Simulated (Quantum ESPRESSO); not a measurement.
# TiPbO3 (Pm-3m) in Quantum ESPRESSO: notebook

Aim: see how the results for TiPbO3 move with the level of theory and the settings. Levels: PBE+D2, PBEsol. Tasks: phonons, dielectric tensor.

Program: Quantum ESPRESSO 7.5. These are calculated values, not measurements. Logs are shortened: lines on timing, memory, paths and dates and some standing lists are left out, and cuts for length are marked.

## 1. The structure

The structure is cubic, space group Pm-3m (No. 221). Conventional cell: a = 3.969 Å, b = 3.969 Å, c = 3.969 Å, α = 90.00°, β = 90.00°, γ = 90.00°. Pb (site symmetry m-3m) has 12 O at 2.81 Å as nearest neighbours. Ti (site symmetry m-3m) has 6 O at 1.98 Å as nearest neighbours. Around O (site symmetry 4/mmm) lie 2 Ti at 1.98 Å.

Measurements of this composition are mostly on another form, of space group No. 99.

## 2. Phonons, PBE+D2

Input file pw.in:

```
&CONTROL
  calculation = 'scf'
  prefix = 'pwscf'
  outdir = './tmp'
  pseudo_dir = './pseudo'
  tprnfor = .true.
  tstress = .true.
  disk_io = 'low'
/
&SYSTEM
  ibrav = 0
  nat = 5
  ntyp = 3
  ecutwfc = 84
  nbnd = 31
  occupations = 'smearing'
  smearing = 'fd'
  degauss = 0.00367493
  vdw_corr = 'grimme-d2'
/
&ELECTRONS
  conv_thr = 1d-09
  electron_maxstep = 120
  mixing_beta = 0.5
/
ATOMIC_SPECIES
Pb   207.2000 Pb.upf
Ti    47.8670 Ti.upf
O     15.9990 O.upf
CELL_PARAMETERS angstrom
   3.9690490000    0.0000000000    0.0000000000
   0.0000000000    3.9690490000    0.0000000000
   0.0000000000    0.0000000000    3.9690490000
ATOMIC_POSITIONS crystal
Pb     0.0000000000    0.0000000000    0.0000000000
Ti     0.5000000000    0.5000000000    0.5000000000
O      0.0000000000    0.5000000000    0.5000000000
O      0.5000000000    0.5000000000    0.0000000000
O      0.5000000000    0.0000000000    0.5000000000
K_POINTS automatic
6 6 6 1 1 1
```

Input file relax.in:

```
&CONTROL
  calculation = 'vc-relax'
  prefix = 'pwscf'
  outdir = './tmp'
  pseudo_dir = './pseudo'
  tprnfor = .true.
  tstress = .true.
  disk_io = 'low'
  nstep = 40
  forc_conv_thr = 0.0001
  etot_conv_thr = 1d-06
/
&SYSTEM
  ibrav = 0
  nat = 5
  ntyp = 3
  ecutwfc = 84
  nbnd = 31
  occupations = 'smearing'
  smearing = 'fd'
  degauss = 0.00367493
  vdw_corr = 'grimme-d2'
/
&ELECTRONS
  conv_thr = 1d-09
  electron_maxstep = 120
  mixing_beta = 0.5
/
&IONS
  ion_dynamics = 'bfgs'
/
&CELL
  cell_dynamics = 'bfgs'
  press = 0
  press_conv_thr = 0.2
/
ATOMIC_SPECIES
Pb   207.2000 Pb.upf
Ti    47.8670 Ti.upf
O     15.9990 O.upf
CELL_PARAMETERS angstrom
   3.9690490000    0.0000000000    0.0000000000
   0.0000000000    3.9690490000    0.0000000000
   0.0000000000    0.0000000000    3.9690490000
ATOMIC_POSITIONS crystal
Pb     0.0000000000    0.0000000000    0.0000000000
Ti     0.5000000000    0.5000000000    0.5000000000
O      0.0000000000    0.5000000000    0.5000000000
O      0.5000000000    0.5000000000    0.0000000000
O      0.5000000000    0.0000000000    0.5000000000
K_POINTS automatic
6 6 6 1 1 1
```

Input file scf2.in:

```
&CONTROL
  calculation = 'scf'
  prefix = 'pwscf'
  outdir = './tmp'
  pseudo_dir = './pseudo'
  tprnfor = .true.
  tstress = .true.
  disk_io = 'low'
/
&SYSTEM
  ibrav = 0
  nat = 5
  ntyp = 3
  ecutwfc = 84
  nbnd = 31
  occupations = 'fixed'
  vdw_corr = 'grimme-d2'
/
&ELECTRONS
  conv_thr = 1d-13
  electron_maxstep = 120
  mixing_beta = 0.5
  startingpot = 'file'
  startingwfc = 'file'
/
ATOMIC_SPECIES
Pb   207.2000 Pb.upf
Ti    47.8670 Ti.upf
O     15.9990 O.upf
CELL_PARAMETERS angstrom
   3.9632119108    0.0000000000    0.0000000000
   0.0000000000    3.9632119108    0.0000000000
   0.0000000000    0.0000000000    3.9632119108
ATOMIC_POSITIONS crystal
Pb     0.0000000000    0.0000000000    0.0000000000
Ti     0.5000000000    0.5000000000    0.5000000000
O      0.0000000000    0.5000000000    0.5000000000
O      0.5000000000    0.5000000000    0.0000000000
O      0.5000000000    0.0000000000    0.5000000000
K_POINTS automatic
6 6 6 1 1 1
```

Input file ph.in:

```
phonons of TiPbO3
&INPUTPH
  prefix = 'pwscf'
  outdir = './tmp'
  tr2_ph = 1d-16
  fildyn = 'dyn'
  niter_ph = 60
  alpha_mix(1) = 0.7
  epsil = .true.
/
0.0000000000 0.0000000000 0.0000000000
```

Input file dynmat.in:

```
&INPUT
  fildyn = 'dyn'
  asr = 'crystal'
  lperm = .true.
  filout = 'dynmat.disp'
  fileig = 'dynmat.eig'
/
```

Input file dynmat_lo.in:

```
&INPUT
  fildyn = 'dyn'
  asr = 'crystal'
  filout = 'dynmat_lo.disp'
  fileig = 'dynmat_lo.eig'
  q(1) = 0
  q(2) = 0
  q(3) = 1
/
```

Potentials or basis: PseudoDojo 0.4.1 SR PBE standard.

Started as:

```
OMP_NUM_THREADS=1 pw.x -in pw.in > pw.out
OMP_NUM_THREADS=1 pw.x -in relax.in > relax.out
OMP_NUM_THREADS=1 pw.x -in scf2.in > scf2.out
OMP_NUM_THREADS=1 ph.x -in ph.in > ph.out
OMP_NUM_THREADS=1 dynmat.x -in dynmat.in > dynmat.out
OMP_NUM_THREADS=1 dynmat.x -in dynmat_lo.in > dynmat_lo.out
```

pw.out:

```text
This program is part of the open-source Quantum ESPRESSO suite
     for quantum simulation of materials; please cite
[... 9 lines left out ...]
     --------------------
     sticks:   dense  smooth     PW     G-vecs:    dense   smooth      PW
     Sum        1489    1489    429                43819    43819    6667

     Using Slab Decomposition

     bravais-lattice index     =            0
     lattice parameter (alat)  =       7.5004  a.u.
     unit-cell volume          =     421.9451 (a.u.)^3
     number of atoms/cell      =            5
     number of atomic types    =            3
     number of electrons       =        44.00
     number of Kohn-Sham states=           31
     kinetic-energy cutoff     =      84.0000  Ry
     charge density cutoff     =     336.0000  Ry
     scf convergence threshold =      1.0E-09
     mixing beta               =       0.5000
     number of iterations used =            8  plain     mixing
     Exchange-correlation= PBE
                           (   1   4   3   4   0   0   0)

     celldm(1)=   7.500416  celldm(2)=   0.000000  celldm(3)=   0.000000
     celldm(4)=   0.000000  celldm(5)=   0.000000  celldm(6)=   0.000000

     crystal axes: (cart. coord. in units of alat)
               a(1) = (   1.000000   0.000000   0.000000 )
               a(2) = (   0.000000   1.000000   0.000000 )
               a(3) = (   0.000000   0.000000   1.000000 )

     reciprocal axes: (cart. coord. in units 2 pi/alat)
               b(1) = (  1.000000  0.000000  0.000000 )
               b(2) = (  0.000000  1.000000  0.000000 )
               b(3) = (  0.000000  0.000000  1.000000 )

     PseudoPot. # 1 for Pb read from file:
     Pb.upf
     Pseudo is Norm-conserving + core correction, Zval = 14.0
     Generated using ONCVPSP code by D. R. Hamann
     Using radial grid of 1678 points,  6 beta functions with:
                l(1) =   0
                l(2) =   0
                l(3) =   1
                l(4) =   1
                l(5) =   2
                l(6) =   2

     PseudoPot. # 2 for Ti read from file:
     Ti.upf
     Pseudo is Norm-conserving + core correction, Zval = 12.0
     Generated using ONCVPSP code by D. R. Hamann
     Using radial grid of 1586 points,  6 beta functions with:
                l(1) =   0
                l(2) =   0
                l(3) =   1
                l(4) =   1
                l(5) =   2
                l(6) =   2

     PseudoPot. # 3 for O  read from file:
     O.upf
     Pseudo is Norm-conserving + core correction, Zval =  6.0
     Generated using ONCVPSP code by D. R. Hamann
     Using radial grid of  936 points,  5 beta functions with:
                l(1) =   0
                l(2) =   0
                l(3) =   1
                l(4) =   1
                l(5) =   2

     atomic species   valence    mass     pseudopotential
     Pb               14.00   207.20000     Pb( 1.00)
     Ti               12.00    47.86700     Ti( 1.00)
     O                 6.00    15.99900     O ( 1.00)

     48 Sym. Ops., with inversion, found

   Cartesian axes

     site n.     atom                  positions (alat units)
         1        Pb     tau(   1) = (   0.0000000   0.0000000   0.0000000  )
         2        Ti     tau(   2) = (   0.5000000   0.5000000   0.5000000  )
         3        O      tau(   3) = (   0.0000000   0.5000000   0.5000000  )
         4        O      tau(   4) = (   0.5000000   0.5000000   0.0000000  )
         5        O      tau(   5) = (   0.5000000   0.0000000   0.5000000  )

     -------------------------------------------------
     Parameters for Dispersion (Grimme-D2) Correction:
     -------------------------------------------------
       atom      VdW radius       C_6

        Pb         3.673       2191.161
        Ti         2.952        374.666
        O          2.536         24.284

     number of k points=    10  Fermi-Dirac smearing, width (Ry)=  0.0037
                       cart. coord. in units 2pi/alat
        k(    1) = (   0.0833333   0.0833333   0.0833333), wk =   0.0740741
        k(    2) = (   0.0833333   0.0833333   0.2500000), wk =   0.2222222
        k(    3) = (   0.0833333   0.0833333   0.4166667), wk =   0.2222222
        k(    4) = (   0.0833333   0.2500000   0.2500000), wk =   0.2222222
        k(    5) = (   0.0833333   0.2500000   0.4166667), wk =   0.4444444
        k(    6) = (   0.0833333   0.4166667   0.4166667), wk =   0.2222222
        k(    7) = (   0.2500000   0.2500000   0.2500000), wk =   0.0740741
        k(    8) = (   0.2500000   0.2500000   0.4166667), wk =   0.2222222
        k(    9) = (   0.2500000   0.4166667   0.4166667), wk =   0.2222222
        k(   10) = (   0.4166667   0.4166667   0.4166667), wk =   0.0740741

     Dense  grid:    43819 G-vectors     FFT dimensions: (  45,  45,  45)

     Initial potential from superposition of free atoms

     starting charge      43.9963, renormalised to      44.0000
     Starting wfcs are   31 randomized atomic wfcs

     Self-consistent Calculation

     iteration #  1     ecut=    84.00 Ry     beta= 0.50
     Davidson diagonalization with overlap
     ethr =  1.00E-02,  avg # of iterations =  4.6

     total energy              =    -358.33972691 Ry
     estimated scf accuracy    <       2.05007608 Ry

     iteration #  2     ecut=    84.00 Ry     beta= 0.50
     Davidson diagonalization with overlap
     ethr =  4.66E-03,  avg # of iterations =  2.0

     total energy              =    -357.55941500 Ry
     estimated scf accuracy    <       8.69898670 Ry

     iteration #  3     ecut=    84.00 Ry     beta= 0.50
     Davidson diagonalization with overlap
     ethr =  4.66E-03,  avg # of iterations =  2.0

     total energy              =    -359.18788994 Ry
     estimated scf accuracy    <       0.39212427 Ry

     iteration #  4     ecut=    84.00 Ry     beta= 0.50
     Davidson diagonalization with overlap
     ethr =  8.91E-04,  avg # of iterations =  1.8

     total energy              =    -359.13000904 Ry
     estimated scf accuracy    <       0.16584998 Ry

     iteration #  5     ecut=    84.00 Ry     beta= 0.50
     Davidson diagonalization with overlap
     ethr =  3.77E-04,  avg # of iterations =  2.0

     total energy              =    -359.16298366 Ry
     estimated scf accuracy    <       0.00574788 Ry

     iteration #  6     ecut=    84.00 Ry     beta= 0.50
     Davidson diagonalization with overlap
     c_bands:  1 eigenvalues not converged
     ethr =  1.31E-05,  avg # of iterations =  8.2

     total energy              =    -359.16396470 Ry
     estimated scf accuracy    <       0.00011317 Ry

     iteration #  7     ecut=    84.00 Ry     beta= 0.50
     Davidson diagonalization with overlap
     ethr =  2.57E-07,  avg # of iterations =  2.9

     total energy              =    -359.16397639 Ry
     estimated scf accuracy    <       0.00007160 Ry

     iteration #  8     ecut=    84.00 Ry     beta= 0.50
     Davidson diagonalization with overlap
     ethr =  1.63E-07,  avg # of iterations =  1.0

     total energy              =    -359.16397024 Ry
     estimated scf accuracy    <       0.00002284 Ry

     iteration #  9     ecut=    84.00 Ry     beta= 0.50
     Davidson diagonalization with overlap
     ethr =  5.19E-08,  avg # of iterations =  2.0

     total energy              =    -359.16397431 Ry
     estimated scf accuracy    <       0.00000020 Ry

     iteration # 10     ecut=    84.00 Ry     beta= 0.50
     Davidson diagonalization with overlap
     ethr =  4.61E-10,  avg # of iterations =  2.7

     total energy              =    -359.16397437 Ry
     estimated scf accuracy    <          6.0E-09 Ry

     iteration # 11     ecut=    84.00 Ry     beta= 0.50
     Davidson diagonalization with overlap
     ethr =  1.36E-11,  avg # of iterations =  3.4

     total energy              =    -359.16397436 Ry
     estimated scf accuracy    <       0.00000002 Ry

     iteration # 12     ecut=    84.00 Ry     beta= 0.50
     Davidson diagonalization with overlap
     ethr =  1.36E-11,  avg # of iterations =  2.9

     End of self-consistent calculation

          k = 0.0833 0.0833 0.0833 (  5482 PWs)   bands (ev):

   -46.2221 -22.4640 -22.4639 -22.4639  -7.0294  -6.0412  -6.0412  -4.8765
    -4.8765  -4.8739  -4.7426  -4.7426   4.3807   6.9295   6.9295   7.2576
     9.0066   9.0066   9.3300   9.5067   9.5067   9.5719  12.5882  12.6072
    12.6072  14.7541  14.7541  17.2034  17.5956  17.5956  21.3582

          k = 0.0833 0.0833 0.2500 (  5472 PWs)   bands (ev):

   -46.2217 -22.4885 -22.4631 -22.4630  -6.8220  -5.9713  -5.9675  -4.9043
    -4.8865  -4.8738  -4.8068  -4.7293   3.8663   6.8940   7.0730   7.3291
     8.4529   8.5973   9.1440   9.3311   9.5541   9.7313  12.6011  13.2801
    13.2956  14.7527  15.4285  15.9097  17.0651  17.3337  21.8767

          k = 0.0833 0.0833 0.4167 (  5487 PWs)   bands (ev):

   -46.2212 -22.5129 -22.4621 -22.4621  -6.6021  -5.8938  -5.8909  -4.9448
    -4.8907  -4.8727  -4.8688  -4.7238   3.4973   6.2814   7.2841   7.5704
     7.9810   8.0833   9.2468   9.2536   9.6250  10.3441  12.5834  13.8970
    13.9090  14.0250  14.7472  16.6447  16.6651  17.0292  22.6428

          k = 0.0833 0.2500 0.2500 (  5470 PWs)   bands (ev):

   -46.2212 -22.4877 -22.4873 -22.4621  -6.6396  -5.9409  -5.8907  -4.9143
    -4.8935  -4.8748  -4.7588  -4.7521   3.5710   6.7815   7.0554   7.2208
     8.0588   8.1089   8.9525   9.1408   9.6699   9.8648  13.2269  13.3080
    13.6993  15.0503  15.3596  16.3692  16.5416  16.8882  22.6065

          k = 0.0833 0.2500 0.4167 (  5483 PWs)   bands (ev):

   -46.2207 -22.5118 -22.4864 -22.4612  -6.4773  -5.8737  -5.8113  -4.9268
    -4.8894  -4.8769  -4.7681  -4.7303   3.3077   6.2945   6.9749   7.1404
     7.7479   8.2381   8.5349   9.2026   9.7046   9.9815  13.2142  13.8810
    14.1417  14.7757  15.3960  16.0291  16.6341  17.2549  23.3228

          k = 0.0833 0.4167 0.4167 (  5482 PWs)   bands (ev):

   -46.2202 -22.5106 -22.5105 -22.4602  -6.4251  -5.7516  -5.7217  -4.9180
    -4.8842  -4.8691  -4.8124  -4.6210   3.1134   6.1946   6.4329   7.2018
     7.3223   8.2702   8.6660   8.7188   9.2188  10.2645  13.8365  13.8733
    14.4382  15.4120  15.6416  15.8621  16.0324  18.0097  23.5766

          k = 0.2500 0.2500 0.2500 (  5497 PWs)   bands (ev):

   -46.2207 -22.4868 -22.4863 -22.4863  -6.4528  -5.9095  -5.9095  -4.9033
    -4.9033  -4.8261  -4.7152  -4.7152   3.5269   6.5896   6.5896   7.1326
     7.4430   7.4430   9.3260   9.5411   9.5411   9.7761  13.3278  13.6250
    13.6250  14.9982  16.4411  16.4411  16.7522  16.7522  24.4923

          k = 0.2500 0.2500 0.4167 (  5499 PWs)   bands (ev):

   -46.2202 -22.5107 -22.4856 -22.4854  -6.2981  -5.9288  -5.8360  -4.8994
    -4.8779  -4.7612  -4.7028  -4.6847   3.4375   6.2974   6.3049   6.6030
     7.2687   7.4023   8.8086   9.5987   9.6729   9.9286  13.3531  13.8809
    14.0678  15.3989  16.1375  16.4363  17.0233  17.4210  23.6916

          k = 0.2500 0.4167 0.4167 (  5510 PWs)   bands (ev):

   -46.2197 -22.5096 -22.5095 -22.4845  -6.2126  -5.8740  -5.8509  -4.8800
    -4.8454  -4.6932  -4.6695  -4.5793   3.5245   6.0996   6.1664   6.2010
     6.5264   7.2863   7.9754   9.7421   9.7502  10.2563  13.7978  13.9157
    14.2627  16.0216  16.4766  16.8195  16.9063  18.0057  22.8449

          k = 0.4167 0.4167 0.4167 (  5505 PWs)   bands (ev):

   -46.2192 -22.5086 -22.5086 -22.5086  -6.0157  -5.9500  -5.9500  -4.8392
    -4.8392  -4.5462  -4.5224  -4.5224   4.1540   5.5978   5.5978   6.0270
     6.4946   6.4946   6.6402  10.2279  10.2279  10.2664  14.0854  14.2086
    14.2086  16.7257  17.1334  17.1334  17.9950  17.9950  22.3235

     the Fermi energy is    11.4758 ev

!    total energy              =    -359.16397437 Ry
     estimated scf accuracy    <          5.9E-10 Ry
     smearing contrib. (-TS)   =      -0.00000000 Ry
     internal energy E=F+TS    =    -359.16397437 Ry

     The total energy is F=E-TS. E is the sum of the following terms:
     one-electron contribution =     -78.03996618 Ry
     hartree contribution      =      68.31161718 Ry
     xc contribution           =     -82.49221614 Ry
     ewald contribution        =    -266.84094934 Ry
     Dispersion Correction     =      -0.10245989 Ry

     convergence has been achieved in  12 iterations

     Forces acting on atoms (cartesian axes, Ry/au):

     atom    1 type  1   force =     0.00000000    0.00000000    0.00000000
     atom    2 type  2   force =     0.00000000    0.00000000    0.00000000
     atom    3 type  3   force =     0.00000000    0.00000000    0.00000000
     atom    4 type  3   force =     0.00000000    0.00000000    0.00000000
     atom    5 type  3   force =     0.00000000    0.00000000    0.00000000

     Total force =     0.000000     Total SCF correction =     0.000000

     Computing stress (Cartesian axis) and pressure

          total   stress  (Ry/bohr**3)                   (kbar)     P=       -7.85
  -0.00005339   0.00000000   0.00000000           -7.85        0.00        0.00
   0.00000000  -0.00005339   0.00000000            0.00       -7.85        0.00
   0.00000000   0.00000000  -0.00005339            0.00        0.00       -7.85

=------------------------------------------------------------------------------=
   JOB DONE.
=------------------------------------------------------------------------------=
```

Wall time 26 min (1 thread of Arm Neoverse V1, shared host); peak memory 0.11 GiB.

Results:

```
Free energy                                             : -4886.6754 eV
Relaxed volume                                          : 12.45 Å³/atom
Relaxed cell                                            : a = 3.963 Å, b = 3.963 Å, c = 3.963 Å, α = 90.00°, β = 90.00°, γ = 90.00°
Space group after relaxing (to 0.05 Å)                  : Pm-3m (No. 221)
Pressure after relaxing                                 : 0.0 GPa
Electronic dielectric tensor (diagonal)                 : 8.35
Born charges (mean of the diagonal)                     : Pb +3.84; Ti +7.22; O -3.68 e
Highest phonon frequency at Γ, LO-TO splitting left out : 471 cm⁻¹
Most unstable mode                                      : 188i cm⁻¹
```

Step by step:
```
step  energy change (eV)  largest force (eV/Å)  pressure (GPa)  volume (Å³)
   1              0.0000                0.0000           -0.79        62.53
   2             -0.0007                0.0000           -0.07        62.28
   3             -0.0007                0.0000            0.00        62.25
```

Final structure:
```
Pb Ti O
1.0
     3.96321    0.00000    0.00000
     0.00000    3.96321    0.00000
     0.00000    0.00000    3.96321
Pb Ti O
1 1 3
Direct
  0.00000 0.00000 0.00000
  0.50000 0.50000 0.50000
  0.00000 0.50000 0.50000
  0.50000 0.50000 0.00000
  0.50000 0.00000 0.50000
```

Phonon frequencies in cm⁻¹ (negative: imaginary):
| q point | frequencies |
| --- | --- |
| (0.000, 0.000, 0.000) | -188 -188 -188 -11 -11 -11 98 98 98 229 229 229 471 471 471 |

Electronic dielectric tensor:
```
8.35 0.00 0.00
0.00 8.35 0.00
0.00 0.00 8.35
```

Born effective charge tensors (e):
atom 1, Pb
```
3.84 0.00 0.00
0.00 3.84 0.00
0.00 0.00 3.84
```
atom 2, Ti
```
7.22 0.00 0.00
0.00 7.22 0.00
0.00 0.00 7.22
```
atom 3, O
```
-5.93  0.00  0.00
 0.00 -2.55  0.00
 0.00  0.00 -2.55
```
atom 4, O
```
-2.55  0.00  0.00
 0.00 -2.55  0.00
 0.00  0.00 -5.93
```
atom 5, O
```
-2.55  0.00  0.00
 0.00 -5.93  0.00
 0.00  0.00 -2.55
```

Optical modes at Γ, degenerate ones joined, polar ones without the macroscopic field:
```
cm⁻¹  components  symmetry  active in  IR intensity, summed ((D/Å)²/amu)
187i           3       T1u         IR                             260.49
  99           3       T1u         IR                               5.42
 229           3       T2u     silent                               0.00
 470           3       T1u         IR                              23.00
```

Zone-centre frequencies without and with the macroscopic field along z (cm⁻¹):
```
                                  optical modes in rising order
       without  187i 187i 187i 99 99 99 229 229 229 470 470 470
with the field   187i 187i 93 99 99 229 229 229 422 470 470 636
```

Caveat: some modes are imaginary. Spin-orbit coupling is left out, which matters for the levels of Pb.

(Continued in part 2 of 2.)
